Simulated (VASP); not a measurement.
The system is TiAs.

```
Ti As
1.0
     3.64445    0.00000    0.00000
    -1.82223    3.15619    0.00000
     0.00000    0.00000   12.04348
Ti As
4 4
Cartesian
  0.0000 2.1041 1.4150
  1.8222 1.0521 7.4368
  1.8222 1.0521 10.6285
  0.0000 2.1041 4.6067
  0.0000 0.0000 0.0000
  0.0000 0.0000 6.0217
  0.0000 2.1041 9.0326
  1.8222 1.0521 3.0109
```

The cell is a database's computed one.

```yaml
Program: VASP 6.6.1
Task: relaxation of cell and atoms
Functional: PBE
Dispersion: D3(BJ)
Potentials_or_basis: VASP PAW PBE potentials, release 64 (Ti_sv, As)
Cutoff: 600 eV
k_mesh: 6 × 6 × 2
Occupations: gaussian, width 0.1 eV
Spin: no spin polarisation
```

At the start: pressure -4.2 GPa; volume 17.32 Å³/atom.

Problem. How do energy, volume and symmetry change on relaxing?

Solution. Over 5 steps the energy falls by 8.1 meV/atom and the volume is 16.71 Å³/atom (-3.5 %); space group P6_3/mmc (No. 194, to 0.05 Å).

Step by step:
```
step  energy change (eV)  largest force (eV/Å)  pressure (GPa)  volume (Å³)
   1              0.0000                0.0284           -4.21       138.53
   2             -0.0082                0.0046            4.51       129.61
   3             -0.0644                0.0190            0.00       133.80
   4             -0.0644                0.0173            0.11       133.70
   5             -0.0651                0.0038            0.10       133.68
```

Final structure:
```yaml
crystal:
  lattice:
    - [3.59703, 0.00000, 0.00000]
    - [-1.79852, 3.11512, 0.00000]
    - [0.00000, 0.00000, 11.93041]
  atoms:
    - { symbol: Ti, position: [0.33333, 0.66667, 0.11737] }
    - { symbol: Ti, position: [0.66667, 0.33333, 0.61737] }
    - { symbol: Ti, position: [0.66667, 0.33333, 0.88263] }
    - { symbol: Ti, position: [0.33333, 0.66667, 0.38263] }
    - { symbol: As, position: [0.00000, 0.00000, 0.00000] }
    - { symbol: As, position: [0.00000, 0.00000, 0.50000] }
    - { symbol: As, position: [0.33333, 0.66667, 0.75000] }
    - { symbol: As, position: [0.66667, 0.33333, 0.25000] }
```

Caveat: pairwise dispersion overbinds metals, which lowers pressure and volume.

The PBE+D3(BJ) cell relaxation behind this (8 atoms in its input) needed 13 min (wall time) on one MPI rank of AMD EPYC 9R45 (Zen 5). Command: `mpirun -np 1 vasp_std > vasp.out`. The host was shared with other jobs, which can slow a run.
